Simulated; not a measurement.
Crystal: Ti2O.

```
Ti O
1.0
     2.91940    0.00000    0.00000
    -1.45970    2.52827    0.00000
     0.00000    0.00000    4.71300
Ti O
2 1
Direct
  0.33333 0.66667 0.72126
  0.66667 0.33333 0.27874
  0.00000 0.00000 0.00000
```

Base run:

| Property | Result |
| --- | --- |
| Program | unnamed code |
| Functional | RPBE |
| Potentials or basis | built-in PAW |
| Cutoff | 420 eV (not typed: the program's choice for these potentials) |
| k mesh | 10 × 10 × 6 |
| Occupations | fermi-dirac, width 0.05 eV |
| Spin | no spin polarisation |

Its results: band gap on the k mesh none (metal or under the smearing width); pressure 16.7 GPa; largest force 0.987 eV/Å.

Question: The run is repeated on the same cell with these changes: functional from RPBE to revPBE. What comes out?

Answer: Band gap on the k mesh none (metal or under the smearing width); pressure 15.4 GPa; largest force 1.020 eV/Å.

Caveats: so large a pressure means that the cell lies far from this level's equilibrium, or that cutoff or potentials fall short; semilocal functionals often make such compounds metallic where correlation or magnetic order opens a gap, which also shifts bond lengths; the PAW data sets come from PBE, with cores solved anew for the run's functional, which leaves a small shift of forces and pressure; forces of over 1 eV/Å show positions far from the minimum, so gaps and moduli don't describe the material at rest (some runs).

Wall-clock times with 3 atoms in the input: revPBE band structure, 4.5 s; RPBE band structure, 4.7 s. They ran on 2 threads of Intel Xeon at 2.7 GHz. Launch command: `dft run input.yaml --threads 2 --pin off --max-ram 5632MiB --backend cpu --events-out ev --progress --plain --runs-dir out`. The times give a sense of scale, and aren't a controlled comparison. The hosts were shared with other jobs. The program was a development build.
